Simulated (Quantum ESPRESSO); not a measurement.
# MnAu (P4/mmm) in Quantum ESPRESSO: settings compared, part 2 of 2

Quantum ESPRESSO 7.5. The steps go on from the part before.

## Step 3: Phonons, PBE, collinear spin, ferromagnetic start

Input file pw.in:

```
&CONTROL
  calculation = 'scf'
  prefix = 'pwscf'
  outdir = './tmp'
  pseudo_dir = './pseudo'
  tprnfor = .true.
  tstress = .true.
  disk_io = 'low'
/
&SYSTEM
  ibrav = 0
  celldm(1) = 8
  nat = 2
  ntyp = 2
  ecutwfc = 45
  ecutrho = 360
  nbnd = 23
  occupations = 'smearing'
  smearing = 'mv'
  degauss = 0.00999582
  nspin = 2
  starting_magnetization(1) = 0
  starting_magnetization(2) = 0.2667
/
&ELECTRONS
  conv_thr = 4d-10
  electron_maxstep = 120
  mixing_beta = 0.3
/
ATOMIC_SPECIES
Au   196.9666 au_pbe_v1.uspp.F.UPF
Mn    54.9380 mn_pbe_v1.5.uspp.F.UPF
CELL_PARAMETERS alat
  0.7532271170934   0.0000000000000   0.0000000000000
  0.0000000000000   0.7532271170934   0.0000000000000
  0.0000000000000   0.0000000000000   0.7818418225040
ATOMIC_POSITIONS crystal
Au     0.0000000000    0.0000000000    0.0000000000
Mn     0.5000000000    0.5000000000    0.5000000000
K_POINTS automatic
7 7 7 0 0 0
```

Input file relax.in:

```
&CONTROL
  calculation = 'vc-relax'
  prefix = 'pwscf'
  outdir = './tmp'
  pseudo_dir = './pseudo'
  tprnfor = .true.
  tstress = .true.
  disk_io = 'low'
  nstep = 40
  forc_conv_thr = 0.0001
  etot_conv_thr = 1d-06
/
&SYSTEM
  ibrav = 0
  celldm(1) = 8
  nat = 2
  ntyp = 2
  ecutwfc = 45
  ecutrho = 360
  nbnd = 23
  occupations = 'smearing'
  smearing = 'mv'
  degauss = 0.00999582
  nspin = 2
  starting_magnetization(1) = 0
  starting_magnetization(2) = 0.2667
/
&ELECTRONS
  conv_thr = 4d-10
  electron_maxstep = 120
  mixing_beta = 0.3
/
&IONS
  ion_dynamics = 'bfgs'
/
&CELL
  cell_dynamics = 'bfgs'
  press = 0
  press_conv_thr = 0.2
/
ATOMIC_SPECIES
Au   196.9666 au_pbe_v1.uspp.F.UPF
Mn    54.9380 mn_pbe_v1.5.uspp.F.UPF
CELL_PARAMETERS alat
  0.7532271170934   0.0000000000000   0.0000000000000
  0.0000000000000   0.7532271170934   0.0000000000000
  0.0000000000000   0.0000000000000   0.7818418225040
ATOMIC_POSITIONS crystal
Au     0.0000000000    0.0000000000    0.0000000000
Mn     0.5000000000    0.5000000000    0.5000000000
K_POINTS automatic
7 7 7 0 0 0
```

Input file scf2.in:

```
&CONTROL
  calculation = 'scf'
  prefix = 'pwscf'
  outdir = './tmp'
  pseudo_dir = './pseudo'
  tprnfor = .true.
  tstress = .true.
  disk_io = 'low'
/
&SYSTEM
  ibrav = 0
  celldm(1) = 8
  nat = 2
  ntyp = 2
  ecutwfc = 45
  ecutrho = 360
  nbnd = 23
  occupations = 'smearing'
  smearing = 'mv'
  degauss = 0.00999582
  nspin = 2
  starting_magnetization(1) = 0
  starting_magnetization(2) = 0.2667
/
&ELECTRONS
  conv_thr = 1d-13
  electron_maxstep = 120
  mixing_beta = 0.3
  startingpot = 'file'
  startingwfc = 'file'
/
ATOMIC_SPECIES
Au   196.9666 au_pbe_v1.uspp.F.UPF
Mn    54.9380 mn_pbe_v1.5.uspp.F.UPF
CELL_PARAMETERS alat
  0.7606962387431   0.0000000000000   0.0000000000000
  0.0000000000000   0.7606962387431   0.0000000000000
  0.0000000000000   0.0000000000000   0.7605568952520
ATOMIC_POSITIONS crystal
Au     0.0000000000    0.0000000000    0.0000000000
Mn     0.5000000000    0.5000000000    0.5000000000
K_POINTS automatic
7 7 7 0 0 0
```

Input file ph.in:

```
phonons of MnAu
&INPUTPH
  prefix = 'pwscf'
  outdir = './tmp'
  tr2_ph = 1d-18
  fildyn = 'dyn'
  niter_ph = 90
  alpha_mix(1) = 0.4
/
0.0000000000 0.0000000000 0.0000000000
```

Input file dynmat.in:

```
&INPUT
  fildyn = 'dyn'
  asr = 'crystal'
  filout = 'dynmat.disp'
  fileig = 'dynmat.eig'
/
```

Potentials or basis: GBRV 1.5 PBE.

Run with:

```console
$ OMP_NUM_THREADS=1 pw.x -in pw.in > pw.out
$ OMP_NUM_THREADS=1 pw.x -in relax.in > relax.out
$ OMP_NUM_THREADS=1 pw.x -in scf2.in > scf2.out
$ OMP_NUM_THREADS=1 ph.x -in ph.in > ph.out
$ OMP_NUM_THREADS=1 dynmat.x -in dynmat.in > dynmat.out
```

pw.out:

```text
This program is part of the open-source Quantum ESPRESSO suite
     for quantum simulation of materials; please cite
[... 9 lines left out ...]
     --------------------
     sticks:   dense  smooth     PW     G-vecs:    dense   smooth      PW
     Sum        1041     517    161                26173     9295    1607

     Using Slab Decomposition

     bravais-lattice index     =            0
     lattice parameter (alat)  =       8.0000  a.u.
     unit-cell volume          =     227.1124 (a.u.)^3
     number of atoms/cell      =            2
     number of atomic types    =            2
     number of electrons       =        26.00
     number of Kohn-Sham states=           23
     kinetic-energy cutoff     =      45.0000  Ry
     charge density cutoff     =     360.0000  Ry
     scf convergence threshold =      4.0E-10
     mixing beta               =       0.3000
     number of iterations used =            8  plain     mixing
     Exchange-correlation=  SLA  PW   PBX  PBC
                           (   1   4   3   4   0   0   0)

     celldm(1)=   8.000000  celldm(2)=   0.000000  celldm(3)=   0.000000
     celldm(4)=   0.000000  celldm(5)=   0.000000  celldm(6)=   0.000000

     crystal axes: (cart. coord. in units of alat)
               a(1) = (   0.753227   0.000000   0.000000 )
               a(2) = (   0.000000   0.753227   0.000000 )
               a(3) = (   0.000000   0.000000   0.781842 )

     reciprocal axes: (cart. coord. in units 2 pi/alat)
               b(1) = (  1.327621  0.000000  0.000000 )
               b(2) = (  0.000000  1.327621  0.000000 )
[... 233 lines left out ...]
     atom   2 (R=0.273)  charge= 13.5888  magn=  4.0686

     End of self-consistent calculation

 ------ SPIN UP ------------

          k = 0.0000 0.0000 0.0000 (  1181 PWs)   bands (ev):

   -67.2194 -35.9397 -35.9360 -35.9360   5.3090   8.2500   8.2632  10.0604
    10.0604  10.2496  11.8448  12.0164  12.7481  12.7955  12.7955  19.7957
    20.8799  20.8799  25.4049  27.3543  27.7170  31.5720  32.2066
[... 231 lines left out ...]
   -67.2154 -35.9569 -35.9568 -35.9512   8.6387   8.7619   8.7915  10.5051
    10.5986  10.6331  11.4865  11.6372  12.3123  12.3828  16.6897  18.7417
    19.2973  19.3828  20.2736  21.8667  22.1463  23.5144  34.4305

 ------ SPIN DOWN ----------

          k = 0.0000 0.0000 0.0000 (  1181 PWs)   bands (ev):

   -62.6660 -31.4833 -31.4830 -31.4830   5.6920   8.6019   8.6212  10.4721
    10.4721  10.6283  15.2533  15.4126  16.3241  16.3241  16.3260  20.3285
    21.4215  21.4215  26.7142  28.4732  28.9198  31.6874  32.3283
[... 231 lines left out ...]
   -62.6612 -31.5087 -31.5086 -31.4978   8.8425   8.9414   8.9776  11.1359
    11.2684  12.7022  13.5689  13.6671  16.5275  16.5984  17.9043  19.5878
    20.6090  20.6831  21.8135  22.8615  23.1188  24.4554  34.5654

     the Fermi energy is    14.4169 ev

!    total energy              =    -326.19947395 Ry
     estimated scf accuracy    <          3.5E-10 Ry
     smearing contrib. (-TS)   =       0.00017965 Ry
     internal energy E=F+TS    =    -326.19965360 Ry

     The total energy is F=E-TS. E is the sum of the following terms:
     one-electron contribution =    -104.94427778 Ry
     hartree contribution      =      71.90750002 Ry
     xc contribution           =     -88.89117766 Ry
     ewald contribution        =    -204.27169818 Ry

     total magnetization       =     4.31 Bohr mag/cell
     absolute magnetization    =     4.42 Bohr mag/cell

     convergence has been achieved in  11 iterations

     negative rho (up, down):  0.000E+00 2.683E-04

     Forces acting on atoms (cartesian axes, Ry/au):

     atom    1 type  1   force =     0.00000000    0.00000000    0.00000000
     atom    2 type  2   force =     0.00000000    0.00000000    0.00000000

     Total force =     0.000000     Total SCF correction =     0.000000

     Computing stress (Cartesian axis) and pressure

     negative rho (up, down):  0.000E+00 2.683E-04
          total   stress  (Ry/bohr**3)                   (kbar)     P=       -8.41
   0.00000950   0.00000000   0.00000000            1.40        0.00        0.00
   0.00000000   0.00000950   0.00000000            0.00        1.40        0.00
   0.00000000   0.00000000  -0.00019059            0.00        0.00      -28.04

=------------------------------------------------------------------------------=
   JOB DONE.
=------------------------------------------------------------------------------=
```

Results:

```yaml
Free_energy: -4438.1791 eV
Relaxed_volume: 16.70 Å³/atom
Relaxed_cell: a = 3.220 Å, b = 3.220 Å, c = 3.220 Å, α = 90.00°, β = 90.00°, γ = 90.00°
Space_group_after_relaxing_to_0.05_Å: Pm-3m (No. 221)
Pressure_after_relaxing: 0.0 GPa
Band_gap_on_the_k_mesh: none (metal or under the smearing width)
Net_moment: 4.32 μB per cell
Absolute_moment: 4.42 μB per cell
Site_moments: Au +0.13; Mn +4.07 μB
Valence_electrons_inside_the_program's_atomic_spheres: Au 9.16; Mn 13.59
Highest_phonon_frequency_at_Γ: 164 cm⁻¹
```

The path:
| step | energy change (eV) | largest force (eV/Å) | pressure (GPa) | volume (Å³) |
| --- | --- | --- | --- | --- |
| 1 | 0.0000 | 0.0000 | -0.84 | 33.65 |
| 2 | -0.0025 | 0.0000 | -0.33 | 33.51 |
| 3 | -0.0049 | 0.0000 | 0.02 | 33.41 |
| 4 | -0.0077 | 0.0000 | 0.35 | 33.31 |
| 5 | -0.0092 | 0.0000 | 0.56 | 33.25 |
| 6 | -0.0093 | 0.0000 | 0.30 | 33.31 |
| 7 | -0.0094 | 0.0000 | 0.02 | 33.39 |
| 8 | -0.0094 | 0.0000 | 0.00 | 33.39 |

Final structure:
```
Au Mn
1.0
     3.22034    0.00000    0.00000
     0.00000    3.22034    0.00000
     0.00000    0.00000    3.21976
Au Mn
1 1
Cartesian
  0.0000 0.0000 0.0000
  1.6102 1.6102 1.6099
```

Phonon frequencies in cm⁻¹ (negative: imaginary):
| q point | frequencies |
| --- | --- |
| (0.000, 0.000, 0.000) | 6 6 6 164 164 164 |

Caveat: the mesh is thin for the phonons of a metal; the cell relaxed to another space group than the one typed.
